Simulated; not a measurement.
A plane-wave DFT run (scalar-relativistic PAW potentials unless the input names others): input and command.

```yaml
crystal:
  lattice:
    - [5.8895598757, 0.0, 0.0]
    - [0.0, 9.5501813249, 0.0]
    - [0.0, 0.0, 5.542418925]
  atoms:
    - { symbol: Si, position: [0.0, 0.0, 0.75] }
    - { symbol: Si, position: [0.0, 0.0, 0.25] }
    - { symbol: Si, position: [0.5, 0.5, 0.25] }
    - { symbol: Si, position: [0.5, 0.5, 0.75] }
    - { symbol: S, position: [0.8015629282, 0.8810769472, 0.0] }
    - { symbol: S, position: [0.6984370718, 0.6189230528, 0.5] }
    - { symbol: S, position: [0.3015629282, 0.6189230528, 0.0] }
    - { symbol: S, position: [0.1984370718, 0.8810769472, 0.5] }
    - { symbol: S, position: [0.3015629282, 0.3810769472, 0.5] }
    - { symbol: S, position: [0.1984370718, 0.1189230528, 0.0] }
    - { symbol: S, position: [0.8015629282, 0.1189230528, 0.5] }
    - { symbol: S, position: [0.6984370718, 0.3810769472, 0.0] }
basis:
  ecutwfc: 420
kpoints:
  mp_grid: { grid: [4, 4, 4] }
hamiltonian:
  xc: pbesol
scf:
  occupations: { method: gaussian, width: 0.02 }
  max_iter: 60
output:
  forces: true
  eigenvalues: true
  stress: true
total_charge: 6
```

```bash
dft run input.yaml --threads 1 --pin off --max-ram 2560MiB --backend cpu --events-out ev --progress --plain --runs-dir out
```

Abridged log:
```
Basis set: ecut = 420 eV, 6111 PW (Γ), exchange–correlation on 80×128×80 points (8 copies of the dense FFT grid, shifted against one another)
Bands: 41, of which v1, the nominal top of the filled ones, is band 29 counted from 1 (28 counted from 0)
Symmetry: 16 space group operations
k-points: 27 of 64
SCF iter   1: F=—  HF=-9585.494931 eV  |F-HF|=—  |Δ(HF+E_count)|=         —  Δρ=3.81e-2  dr2=9.49e0  ethr=1.77e-3  ⟨swp⟩=8.0  Hψ=6106  notcnv=0  defer=18
SCF iter   2: F=—  HF=-9581.854193 eV  |F-HF|=—  |Δ(HF+E_count)|=    3.64e0  Δρ=2.11e-2  dr2=9.85e-1  ethr=1.77e-3  ⟨swp⟩=4.4  Hψ=2943  notcnv=0  defer=180
SCF iter   3: F=—  HF=-9582.060820 eV  |F-HF|=—  |Δ(HF+E_count)|=   2.07e-1  Δρ=6.53e-3  dr2=2.94e-1  ethr=1.70e-3  ⟨swp⟩=2.2  Hψ=1849  notcnv=0  defer=180
SCF iter   4: F=—  HF=-9582.044287 eV  |F-HF|=—  |Δ(HF+E_count)|=   1.65e-2  Δρ=4.04e-3  dr2=8.10e-2  ethr=5.06e-4  ⟨swp⟩=2.3  Hψ=1588  notcnv=0  defer=180
SCF iter   5: F=—  HF=-9582.023905 eV  |F-HF|=—  |Δ(HF+E_count)|=   2.04e-2  Δρ=1.16e-3  dr2=6.80e-3  ethr=1.40e-4  ⟨swp⟩=3.2  Hψ=1867  notcnv=0  defer=180
SCF iter   6: F=—  HF=-9582.022618 eV  |F-HF|=—  |Δ(HF+E_count)|=   1.29e-3  Δρ=4.57e-4  dr2=7.80e-4  ethr=1.17e-5  ⟨swp⟩=2.4  Hψ=1698  notcnv=0  defer=181
SCF iter   7: F=—  HF=-9582.022658 eV  |F-HF|=—  |Δ(HF+E_count)|=   3.98e-5  Δρ=1.91e-4  dr2=1.16e-4  ethr=1.34e-6  ⟨swp⟩=2.0  Hψ=1505  notcnv=0  defer=181
SCF iter   8: F=—  HF=-9582.022647 eV  |F-HF|=—  |Δ(HF+E_count)|=   1.10e-5  Δρ=5.80e-5  dr2=1.25e-5  ethr=2.00e-7  ⟨swp⟩=2.3  Hψ=1744  notcnv=0  defer=181
SCF iter   9: F=—  HF=-9582.022795 eV  |F-HF|=—  |Δ(HF+E_count)|=   1.48e-4  Δρ=1.39e-5  dr2=5.02e-7  ethr=2.16e-8  ⟨swp⟩=2.0  Hψ=1610  notcnv=0  defer=181
SCF iter  10: F=-9582.022796 eV  HF=-9582.022796 eV  |F-HF|=5.58e-8  |Δ(HF+E_count)|=   8.13e-7  Δρ=4.65e-6  dr2=4.71e-8  ethr=1.72e-10  ⟨swp⟩=15.2  Hψ=7053  notcnv=0
SCF 1 converged in 10 iterations: F = -9582.022796 eV  dr2 = 4.71e-8
SCF converged after 10 iterations
Free energy (F): -9582.022796 eV
Harris-Foulkes:  -9582.022796 eV  (|F-HF|=5.58e-8)
Internal energy: -9582.015848 eV  (E = F + TS)
E sigma→0 (E₀):  -9582.019322 eV
Entropy (-TS):   -0.006947 eV (-0.579 meV/atom)
Fermi energy:    0.852459 eV
--- Forces (eV/Å), atoms counted from 1 ---
  atom   1  Si     0.00000000     0.00000000     0.00000000
  atom   2  Si     0.00000000     0.00000000     0.00000000
  atom   3  Si     0.00000000     0.00000000     0.00000000
  atom   4  Si     0.00000000     0.00000000     0.00000000
  atom   5  S     -0.78672986    -0.77185328     0.00000000
  atom   6  S      0.78672986     0.77185328     0.00000000
  atom   7  S     -0.78672986     0.77185328     0.00000000
  atom   8  S      0.78672986    -0.77185328     0.00000000
  atom   9  S     -0.78672986    -0.77185328     0.00000000
  atom  10  S      0.78672986     0.77185328     0.00000000
  atom  11  S     -0.78672986     0.77185328     0.00000000
  atom  12  S      0.78672986    -0.77185328     0.00000000
--- Stress (GPa, compression-positive) ---
        1.788270       0.000000       0.000000
        0.000000       3.133764       0.000000
        0.000000       0.000000       4.231112
  P = ⅓ Tr σ = 3.0510 GPa (30.510 kbar)
```

Problem. What should be changed?

Solution. The fault is a net charge on a solid that should be neutral, 6 electrons a cell too few, offset by a uniform background, so that energy and pressure hang on that convention (total_charge: not typed → 6, the first being the value of the sound run). Setting it back cures it. The run converged all the same, with a total energy on another zero, pressure 3.05 GPa (with the neutralising background of the charged cell), largest force 1.102 eV/Å, no gap on the mesh, so convergence alone doesn't show that an input is right. A reference run on usual settings, whose relaxation ended at this geometry, converged, and the end of its own relaxation has pressure 0.01 GPa, largest force 0.000 eV/Å, gap on the mesh 2.81 eV.

Time: 30 s on 1 thread of Arm Neoverse V1, on a shared host, peak memory 0.59 GiB.